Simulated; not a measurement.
MnSe: changes ranked by their effect on the pressure

```xyz
2
Lattice="0.0000 2.7240 2.7240 2.7240 0.0000 2.7240 2.7240 2.7240 0.0000" Properties=species:S:1:pos:R:3 pbc="T T T"
Mn    0.0000    0.0000    0.0000
Se    2.7240    2.7240    2.7240
```

Atom numbers follow the list: Mn1, Se2.

The cell is COD entry 9008676, as deposited and not checked against the literature; nothing was relaxed. It is an old determination, and later ones may differ.

Other magnetic orders may lie lower; this is the state that the run reached.

Theory: DFT, PBE, all-electron LAPW, scalar-relativistic.

Sampling and basis: a Γ-centred 10×10×10 k mesh, Fermi–Dirac smearing of 0.05 eV, basis error target 0.25 meV/atom, spin-polarised from start moments Mn1 4 μB.

In this reference run the pressure is -1.4 GPa (positive in compression). Each change below is made alone, on the same k mesh, with fractional coordinates held unless an atom is moved; x, y and z are the Cartesian axes.

One change shifts the pressure by -7.3 GPa. Which?
A. functional r2scan
B. no relativity
C. no spin polarisation
D. z strained by +2 % at fixed volume
E. volume scaled by 1.03
F. functional lda

F. The others give: z strained by +2 % at fixed volume, +0.1 GPa; volume scaled by 1.03, -1.5 GPa; no spin polarisation, -16.6 GPa; functional r2scan, +2.2 GPa; no relativity, +0.6 GPa.

Timing: 7 timed runs behind this (inputs of 2 atoms) took 17 s to 2.2 min of wall time each (median 42 s), on one thread (processor not recorded). The program was a development build.
